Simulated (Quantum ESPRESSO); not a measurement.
# HfN (Fm-3m) in Quantum ESPRESSO: notebook

One crystal, HfN, is run at these levels: PBE, LDA; tasks: energy-loss spectrum, phonons.

All numbers are computed with Quantum ESPRESSO 7.5; they aren't measurements. Logs are shortened: lines on timing, memory, paths and dates and some standing lists are left out, and cuts for length are marked.

## 1. The crystal as given

The structure is cubic, space group Fm-3m (No. 225). Conventional cell: a = 4.512 Å, b = 4.512 Å, c = 4.512 Å, α = 90.00°, β = 90.00°, γ = 90.00°. Hf (site symmetry m-3m) is surrounded by 6 N at 2.26 Å. N (site symmetry m-3m) is surrounded by 6 Hf at 2.26 Å.

## 2. Energy-loss spectrum, PBE (volume scaled by 1.08)

Input file pw.in:

```
&CONTROL
  calculation = 'scf'
  prefix = 'pwscf'
  outdir = './tmp'
  pseudo_dir = './pseudo'
  tprnfor = .true.
  tstress = .true.
  disk_io = 'low'
/
&SYSTEM
  ibrav = 0
  celldm(1) = 8
  nat = 2
  ntyp = 2
  ecutwfc = 84
  nbnd = 15
  occupations = 'smearing'
  smearing = 'mv'
  degauss = 0.01999163
/
&ELECTRONS
  conv_thr = 4d-10
  electron_maxstep = 120
  mixing_beta = 0.5
/
ATOMIC_SPECIES
Hf   178.4900 Hf.upf
N     14.0070 N.upf
CELL_PARAMETERS alat
  0.0000000000000   0.5467505482356   0.5467505482356
  0.5467505482356   0.0000000000000   0.5467505482356
  0.5467505482356   0.5467505482356   0.0000000000000
ATOMIC_POSITIONS crystal
Hf     0.0000000000    0.0000000000    0.0000000000
N      0.5000000000    0.5000000000    0.5000000000
K_POINTS automatic
8 8 8 1 1 1
```

Input file scf2.in:

```
&CONTROL
  calculation = 'scf'
  prefix = 'pwscf'
  outdir = './tmp'
  pseudo_dir = './pseudo'
  tprnfor = .true.
  tstress = .true.
  disk_io = 'low'
/
&SYSTEM
  ibrav = 0
  celldm(1) = 8
  nat = 2
  ntyp = 2
  ecutwfc = 84
  nbnd = 15
  occupations = 'smearing'
  smearing = 'mv'
  degauss = 0.01999163
/
&ELECTRONS
  conv_thr = 1d-11
  electron_maxstep = 120
  mixing_beta = 0.5
  startingpot = 'file'
  startingwfc = 'file'
/
ATOMIC_SPECIES
Hf   178.4900 Hf.upf
N     14.0070 N.upf
CELL_PARAMETERS alat
  0.0000000000000   0.5467505482356   0.5467505482356
  0.5467505482356   0.0000000000000   0.5467505482356
  0.5467505482356   0.5467505482356   0.0000000000000
ATOMIC_POSITIONS crystal
Hf     0.0000000000    0.0000000000    0.0000000000
N      0.5000000000    0.5000000000    0.5000000000
K_POINTS automatic
8 8 8 1 1 1
```

Input file eels.in:

```
&LR_INPUT
  prefix = 'pwscf'
  outdir = './tmp'
  restart_step = 5000
  restart = .false.
/
&LR_CONTROL
  calculator = 'lanczos'
  approximation = 'RPA_with_CLFE'
  q1 = 0.6737693511
  q2 = 0
  q3 = 0
  itermax = 400
/
```

Input file spectrum.in:

```
&LR_INPUT
  prefix = 'pwscf'
  outdir = './tmp'
  eels = .true.
  itermax0 = 400
  itermax = 20000
  extrapolation = 'osc'
  epsil = 0.05
  units = 1
  start = 0
  end = 40
  increment = 0.2
/
```

Input file spectrum_short.in:

```
&LR_INPUT
  prefix = 'pwscf'
  outdir = './tmp'
  eels = .true.
  itermax0 = 266
  itermax = 20000
  extrapolation = 'osc'
  epsil = 0.05
  units = 1
  start = 0
  end = 40
  increment = 0.2
/
```

Potentials or basis: PseudoDojo 0.4.1 SR PBE standard.

Launch:

```
> OMP_NUM_THREADS=1 pw.x -in pw.in > pw.out
> OMP_NUM_THREADS=1 pw.x -in scf2.in > scf2.out
> OMP_NUM_THREADS=1 turbo_eels.x -in eels.in > eels.out
> OMP_NUM_THREADS=1 turbo_spectrum.x -in spectrum.in > spectrum.out
> OMP_NUM_THREADS=1 turbo_spectrum.x -in spectrum_short.in > spectrum_short.out
```

pw.out:

```text
This program is part of the open-source Quantum ESPRESSO suite
     for quantum simulation of materials; please cite
[... 9 lines left out ...]
     --------------------
     sticks:   dense  smooth     PW     G-vecs:    dense   smooth      PW
     Sum         889     889    271                17453    17453    2975

     Using Slab Decomposition

     bravais-lattice index     =            0
     lattice parameter (alat)  =       8.0000  a.u.
     unit-cell volume          =     167.3662 (a.u.)^3
     number of atoms/cell      =            2
     number of atomic types    =            2
     number of electrons       =        17.00
     number of Kohn-Sham states=           15
     kinetic-energy cutoff     =      84.0000  Ry
     charge density cutoff     =     336.0000  Ry
     scf convergence threshold =      4.0E-10
     mixing beta               =       0.5000
     number of iterations used =            8  plain     mixing
     Exchange-correlation= PBE
                           (   1   4   3   4   0   0   0)

     celldm(1)=   8.000000  celldm(2)=   0.000000  celldm(3)=   0.000000
     celldm(4)=   0.000000  celldm(5)=   0.000000  celldm(6)=   0.000000

     crystal axes: (cart. coord. in units of alat)
               a(1) = (   0.000000   0.546751   0.546751 )
               a(2) = (   0.546751   0.000000   0.546751 )
               a(3) = (   0.546751   0.546751   0.000000 )

     reciprocal axes: (cart. coord. in units 2 pi/alat)
               b(1) = ( -0.914494  0.914494  0.914494 )
               b(2) = (  0.914494 -0.914494  0.914494 )
               b(3) = (  0.914494  0.914494 -0.914494 )

     PseudoPot. # 1 for Hf read from file:
     Hf.upf
     Pseudo is Norm-conserving + core correction, Zval = 12.0
     Generated using ONCVPSP code by D. R. Hamann
     Using radial grid of 1656 points,  8 beta functions with:
                l(1) =   0
                l(2) =   0
                l(3) =   1
                l(4) =   1
                l(5) =   2
                l(6) =   2
                l(7) =   3
                l(8) =   3

     PseudoPot. # 2 for N  read from file:
     N.upf
     Pseudo is Norm-conserving + core correction, Zval =  5.0
     Generated using ONCVPSP code by D. R. Hamann
     Using radial grid of 1058 points,  4 beta functions with:
                l(1) =   0
                l(2) =   0
                l(3) =   1
                l(4) =   1

     atomic species   valence    mass     pseudopotential
     Hf               12.00   178.49000     Hf( 1.00)
     N                 5.00    14.00700     N ( 1.00)

     48 Sym. Ops., with inversion, found

   Cartesian axes

     site n.     atom                  positions (alat units)
         1        Hf     tau(   1) = (   0.0000000   0.0000000   0.0000000  )
         2        N      tau(   2) = (   0.5467505   0.5467505   0.5467505  )

     number of k points=    60  Marzari-Vanderbilt smearing, width (Ry)=  0.0200
                       cart. coord. in units 2pi/alat
        k(    1) = (   0.0571559   0.0571559   0.0571559), wk =   0.0078125
        k(    2) = (   0.1714676   0.1714676  -0.0571559), wk =   0.0234375
        k(    3) = (   0.2857793   0.2857793  -0.1714676), wk =   0.0234375
        k(    4) = (   0.4000910   0.4000910  -0.2857793), wk =   0.0234375
        k(    5) = (  -0.4000910  -0.4000910   0.5144028), wk =   0.0234375
        k(    6) = (  -0.2857793  -0.2857793   0.4000910), wk =   0.0234375
[... 52 lines left out ...]
        k(   59) = (   0.4000910   0.4000910   0.4000910), wk =   0.0078125
        k(   60) = (  -0.4000910  -0.4000910   1.2002731), wk =   0.0234375

     Dense  grid:    17453 G-vectors     FFT dimensions: (  40,  40,  40)

     Initial potential from superposition of free atoms

     starting charge      16.9981, renormalised to      17.0000
     Starting wfcs are   14 randomized atomic wfcs +    1 random wfcs

     Self-consistent Calculation

     iteration #  1     ecut=    84.00 Ry     beta= 0.50
     Davidson diagonalization with overlap
     ethr =  1.00E-02,  avg # of iterations =  4.3

     total energy              =    -133.60919566 Ry
     estimated scf accuracy    <       0.54705776 Ry

     iteration #  2     ecut=    84.00 Ry     beta= 0.50
     Davidson diagonalization with overlap
     ethr =  3.22E-03,  avg # of iterations =  2.0

     total energy              =    -133.76699143 Ry
     estimated scf accuracy    <       0.30454300 Ry

     iteration #  3     ecut=    84.00 Ry     beta= 0.50
     Davidson diagonalization with overlap
     ethr =  1.79E-03,  avg # of iterations =  1.3

     total energy              =    -133.82103210 Ry
     estimated scf accuracy    <       0.00396532 Ry

     iteration #  4     ecut=    84.00 Ry     beta= 0.50
     Davidson diagonalization with overlap
     ethr =  2.33E-05,  avg # of iterations =  3.1

     total energy              =    -133.82138396 Ry
     estimated scf accuracy    <       0.00464895 Ry

     iteration #  5     ecut=    84.00 Ry     beta= 0.50
     Davidson diagonalization with overlap
     ethr =  2.33E-05,  avg # of iterations =  1.2
[... 22 lines left out ...]
     total energy              =    -133.82139561 Ry
     estimated scf accuracy    <       0.00000014 Ry

     iteration #  9     ecut=    84.00 Ry     beta= 0.50
     Davidson diagonalization with overlap
     ethr =  8.30E-10,  avg # of iterations =  3.0

     total energy              =    -133.82139568 Ry
     estimated scf accuracy    <          5.5E-09 Ry

     iteration # 10     ecut=    84.00 Ry     beta= 0.50
     Davidson diagonalization with overlap
     ethr =  3.25E-11,  avg # of iterations =  2.0

     total energy              =    -133.82139567 Ry
     estimated scf accuracy    <       0.00000001 Ry

     iteration # 11     ecut=    84.00 Ry     beta= 0.50
     Davidson diagonalization with overlap
     ethr =  3.25E-11,  avg # of iterations =  2.0

     End of self-consistent calculation

          k = 0.0572 0.0572 0.0572 (  2145 PWs)   bands (ev):

   -45.6099 -14.0363 -14.0091 -14.0091   0.3993  14.0677  14.2534  14.2534
    17.1921  17.2193  17.2193  18.8119  19.4822  19.4822  27.0387

          k = 0.1715 0.1715-0.0572 (  2153 PWs)   bands (ev):

   -45.6020 -14.1691 -14.0428 -14.0131   0.7793  12.6307  13.3309  13.7173
    17.4036  17.5247  18.1598  19.4684  20.6749  21.0629  28.3398

          k = 0.2858 0.2858-0.1715 (  2165 PWs)   bands (ev):

   -45.5866 -14.4306 -14.0755 -14.0361   1.5575  10.8208  12.3131  12.6428
    17.9433  18.5755  19.4705  21.1892  22.5187  23.1832  29.7286

          k = 0.4001 0.4001-0.2858 (  2170 PWs)   bands (ev):

   -45.5727 -14.6549 -14.0951 -14.0645   2.3454   9.4399  11.7003  11.8575
    19.1227  19.9631  20.5885  22.2009  24.1932  24.9571  28.4428

          k =-0.4001-0.4001 0.5144 (  2172 PWs)   bands (ev):

   -45.5685 -14.7202 -14.0918 -14.0818   2.6066   9.0375  11.5769  11.6200
    19.9280  20.4821  20.7957  22.0256  25.1831  25.3773  28.0514

          k =-0.2858-0.2858 0.4001 (  2166 PWs)   bands (ev):

   -45.5765 -14.5937 -14.0780 -14.0682   2.1058   9.8294  11.8627  12.0801
    18.4007  19.9085  20.1785  22.1304  23.4829  24.5196  28.8181
[... 86 lines left out ...]
          k = 0.0572-0.6287 0.7430 (  2183 PWs)   bands (ev):

   -45.5565 -14.5180 -14.3912 -14.1941   1.8556  11.2490  11.9459  12.5412
    16.7817  20.5065  21.7728  22.6616  23.3296  25.6365  27.5717

          k = 0.1715-0.5144 0.6287 (  2189 PWs)   bands (ev):

   -45.5618 -14.6061 -14.2798 -14.1300   2.2391  10.0153  11.8656  11.9704
    18.7211  19.6012  21.0608  22.8551  24.6760  26.1150  27.0581

          k = 0.2858-0.4001 0.5144 (  2172 PWs)   bands (ev):

   -45.5685 -14.6793 -14.1280 -14.0856   2.4484   9.3448  11.6456  11.8089
    19.0971  20.5145  20.6445  22.4952  24.5258  25.3892  27.8684

          k =-0.8573 0.0572 0.0572 (  2179 PWs)   bands (ev):

   -45.5556 -14.6038 -14.2545 -14.2376   1.4170  11.9124  13.2270  13.6391
    14.4357  21.2963  22.1689  22.2913  22.3074  24.6142  26.0558

          k =-0.7430 0.1715-0.0572 (  2174 PWs)   bands (ev):

   -45.5594 -14.5605 -14.2627 -14.2150   1.6113  11.3932  12.6619  13.0734
    15.4206  21.3848  21.6742  22.0712  22.5564  25.3072  26.7858

          k =-0.6287 0.2858-0.1715 (  2179 PWs)   bands (ev):

   -45.5648 -14.5805 -14.2297 -14.1459   2.0296  10.3298  11.9367  12.4180
    17.0746  20.8321  21.3406  22.3369  23.4529  25.7698  27.1146

          k =-0.6287 0.0572 0.0572 (  2171 PWs)   bands (ev):

   -45.5674 -14.5059 -14.1970 -14.1885   1.5311  10.9861  13.2898  13.5328
    14.7870  20.8171  21.1296  21.6242  21.6481  25.7139  28.1412

          k =-0.5144 0.1715-0.0572 (  2173 PWs)   bands (ev):

   -45.5757 -14.4531 -14.1706 -14.1220   1.6302  10.6422  12.7524  13.0477
    15.9810  20.4914  20.7277  20.9242  21.6002  25.3616  29.4556

          k =-0.4001 0.0572 0.0572 (  2179 PWs)   bands (ev):

   -45.5882 -14.3042 -14.1012 -14.0979   1.2504  11.0927  13.4520  13.5821
    15.7241  19.6542  19.7297  20.0238  20.1951  24.2643  30.4660

          k = 0.1715 0.1715 0.1715 (  2157 PWs)   bands (ev):

   -45.5985 -14.2431 -14.0279 -14.0279   0.9620  12.1773  13.1776  13.1776
    17.5581  18.0269  18.0269  20.4888  21.1630  21.1630  28.8439

          k = 0.2858 0.2858 0.0572 (  2163 PWs)   bands (ev):

   -45.5889 -14.3556 -14.1123 -14.0264   1.3907  11.1534  12.4206  13.0166
    17.8808  18.1331  19.6420  20.0140  22.3772  23.1160  30.0125

          k = 0.4001 0.4001-0.0572 (  2169 PWs)   bands (ev):

   -45.5751 -14.5018 -14.2106 -14.0553   1.9656  10.1783  11.9000  12.4270
    18.5805  18.9880  20.5047  21.0135  23.7919  24.8547  28.8817

          k =-0.4001-0.4001 0.7430 (  2184 PWs)   bands (ev):

   -45.5651 -14.6234 -14.2372 -14.0974   2.3227   9.7160  11.7885  11.9141
    19.3764  19.7888  20.2617  22.5574  25.2978  25.3426  27.5047

          k =-0.2858-0.2858 0.6287 (  2181 PWs)   bands (ev):
[... 99 lines left out ...]
          k =-0.1715-0.4001 0.9716 (  2191 PWs)   bands (ev):

   -45.5572 -14.4942 -14.4071 -14.1945   1.9893  10.8767  11.9753  12.1969
    18.0346  19.2369  21.8474  22.4517  23.6412  26.6959  28.0525

          k =-1.0860 0.2858 0.2858 (  2179 PWs)   bands (ev):

   -45.5604 -14.5884 -14.3031 -14.1466   2.1160  10.3438  11.8575  12.2145
    17.6529  20.5137  21.1228  23.0497  24.1511  25.8826  26.9123

          k = 0.4001 0.4001 0.4001 (  2177 PWs)   bands (ev):

   -45.5707 -14.7077 -14.0727 -14.0727   2.5499   9.0904  11.6234  11.6234
    19.8245  20.5416  20.5416  21.8600  25.0595  25.0595  28.4013

          k =-0.4001-0.4001 1.2003 (  2173 PWs)   bands (ev):

   -45.5666 -14.6897 -14.1503 -14.0905   2.4970   9.3072  11.6877  11.7037
    19.6528  20.0538  20.6267  22.7946  25.0711  25.2839  27.6285

     the Fermi energy is    17.4278 ev

!    total energy              =    -133.82139567 Ry
     estimated scf accuracy    <          1.6E-11 Ry
     smearing contrib. (-TS)   =       0.00007511 Ry
     internal energy E=F+TS    =    -133.82147078 Ry

     The total energy is F=E-TS. E is the sum of the following terms:
     one-electron contribution =     -10.01793309 Ry
     hartree contribution      =      14.42308846 Ry
     xc contribution           =     -34.70482361 Ry
     ewald contribution        =    -103.52180254 Ry

     convergence has been achieved in  11 iterations

     Forces acting on atoms (cartesian axes, Ry/au):

     atom    1 type  1   force =    -0.00000000    0.00000000    0.00000000
     atom    2 type  2   force =     0.00000000    0.00000000    0.00000000

     Total force =     0.000000     Total SCF correction =     0.000000

     Computing stress (Cartesian axis) and pressure

          total   stress  (Ry/bohr**3)                   (kbar)     P=     -132.55
  -0.00090105   0.00000000   0.00000000         -132.55        0.00        0.00
   0.00000000  -0.00090105   0.00000000            0.00     -132.55        0.00
   0.00000000   0.00000000  -0.00090105            0.00        0.00     -132.55

=------------------------------------------------------------------------------=
   JOB DONE.
=------------------------------------------------------------------------------=
```

It took 48 min on 1 thread of Intel Xeon Platinum 8375C at 2.90GHz (Ice Lake), shared host; peak memory 1.6 GiB.

Results:

```
Free energy                      : -1820.7328 eV
Pressure                         : -13.3 GPa
Band gap on the k mesh           : none (metal or under the smearing width)
Peak of the energy-loss function : 24.6 eV
```

Energy-loss function at q = [1.0, 0.0, 0.0] (Å⁻¹, cartesian):
```csv
energy (eV),loss
0.0,0.000
1.8,0.008
3.4,0.022
5.2,0.083
7.0,0.128
8.6,0.171
10.4,0.243
12.2,0.348
13.8,0.431
15.6,0.448
17.4,0.431
19.0,0.455
20.8,0.559
22.4,0.708
24.2,0.824
26.0,0.798
27.6,0.720
29.4,0.626
31.2,0.541
32.8,0.480
34.6,0.438
36.4,0.429
38.0,0.447
39.8,0.498
```

Caveat: the Lanczos chain is short for so many electrons, so humps in the spectrum may be artefacts. Spin-orbit coupling is left out, which matters for the levels of Hf.

(Continued in part 2 of 2.)
